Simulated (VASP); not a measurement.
A run of VASP 6.6.1 is set up as follows.

File INCAR:

```
PREC = Accurate
ENCUT = 520
EDIFF = 1E-7
ISMEAR = 0
SIGMA = 0.1
LREAL = False
LASPH = True
NELM = 100
ALGO = Normal
ISIF = 2
LWAVE = False
LCHARG = False
GGA = PS
NBANDS = 26
```

Contents of KPOINTS:

```
Automatic mesh
0
Gamma
  4 4 2
```

File POSCAR:

```
AgI
1.0
    4.4713877300      0.0000000000      0.0000000000
    0.0000000000      4.4713877300      0.0000000000
    0.0000000000      0.0000000000      6.6454011000
Ag I
2 2
Direct
    0.0000000000      0.0000000000      0.0000000000
    0.5000000000      0.5000000000      0.0000000000
    0.0000000000      0.5000000000      0.7208167600
    0.5000000000      0.0000000000      0.2791832400
```

Potentials or basis: VASP PAW PBE potentials, release 64 (Ag, I).

Command:

```bash
$ cat potpaw_PBE.64/Ag/POTCAR potpaw_PBE.64/I/POTCAR > POTCAR
$ mpirun -np 1 vasp_std > vasp.out
```

Predict the band gap on the k mesh.

1.35 eV, direct.

What does it give for the largest force?

0.360 eV/Å.

What does it give for the pressure?

-1.9 GPa.

Forces in eV/Å, atoms in the order of the input:
```
Ag   0.000  0.000  0.000
Ag   0.000  0.000  0.000
I    0.000  0.000  0.360
I    0.000  0.000 -0.360
```

Caveat: the k mesh is coarse (spacing up to 0.47 Å⁻¹), so the values aren't converged; the PAW data sets were made with another functional, which shifts forces and pressure a little; spin-orbit coupling is left out, which moves the levels of the heavy elements; this functional lacks dispersion, which binds the layers, so the pressure and a relaxed spacing across them are unreliable.

Cost: the PBEsol single point behind this (4 atoms in its input) took 31 s of wall time on one MPI rank of Intel Xeon 6975P-C (Granite Rapids). The host was shared with other jobs, which can slow a run.
